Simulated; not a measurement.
Ga$_{2}$AsP: moving Ga off its site

Ga$_{2}$AsP, R3m, a = 3.930 Å, c = 19.252 Å (as given, not relaxed at this level: -0.4 GPa, forces to 0.02 eV/Å). The structure is a Materials Project entry; whether it is the stable form wasn't checked. The program: PBEsol, PAW, 420 eV, Γ-centred 12×12×12 mesh on 4 atoms, Gaussian smearing 0.05 eV; no spin polarisation.

```
Ga P As
1.0
     1.96511    1.13456    6.41726
    -1.96511    1.13456    6.41726
     0.00000   -2.26911    6.41726
Ga P As
2 1 1
Direct
  0.99756 0.99756 0.99756
  0.50249 0.50249 0.50249
  0.62502 0.62502 0.62502
  0.12493 0.12493 0.12493
```

Atom 1 (Ga) moves by x along the unit vector (1.000, 0.000, 0.000), with its periodic images; all else is held. y is the free energy of the cell over the start, F the force along the path summed over the moved atoms. Symmetry makes y even in x.

```
 x (Å) y (meV) F (eV/Å)
-0.450        ?         ?
-0.270    324.4      2.46
-0.090     35.3      0.79
 0.000      0.0      0.00
 0.135     79.8     -1.19
 0.180    142.4     -1.60
 0.225    223.8     -2.02
 0.315    445.1     -2.91
 0.360    586.7     -3.38
 0.405    750.1     -3.88
```

Fit y = c2 x² + c4 x⁴ to the energies of the other rows, give the force constant, and predict energy and force of the missing row.

Least squares on the rows shown. y = 4352.1 x² + 1348.1 x⁴. The force constant is 2 c2 = 8.70 eV/Å² (for all images moving together, not for a lone atom). The force −dy/dx at the missing row is 4.41 eV/Å (computed 4.41). At x = -0.450 the fit asked for gives 936.6 meV. The run gave 936.6 meV, the same to the digits shown.

The Ga atom sits in a single, nearly harmonic well along this line: the energy rises at every displacement, with no sign of off-centring. The positive quartic term stiffens the well slightly, and since the missing row lies outside the fitted range, its agreement in both energy and force suggests that higher-order terms remain small there.

The restoring force comes from the directional sp³ bonds of a tetrahedral site, here with three P neighbours and one As on the polar axis. Sideways motion shortens one Ga-P bond while stretching another, and also bends the bonds. The hardening probably reflects short-range repulsion growing faster than the stretched bond weakens. The odd terms cancel only because a mirror plane relates the two directions of motion; along the polar axis a cubic term is allowed.

The curvature isn't by itself a phonon frequency, because a normal mode would also involve the other Ga, P and As atoms.

Cost: 10 of the runs behind this (PBEsol single point; inputs of 4 atoms) took 46 s to 2.8 min of wall time each (median 1.9 min), on 1 to 2 threads of Arm Neoverse V1 or Intel Xeon at 2.7 GHz. Launch command of the longest: `dft run input.yaml --threads 2 --pin off --max-ram 5120MiB --backend cpu --events-out ev --progress --plain --runs-dir out`. The hosts were shared with other jobs. The program was a development build.
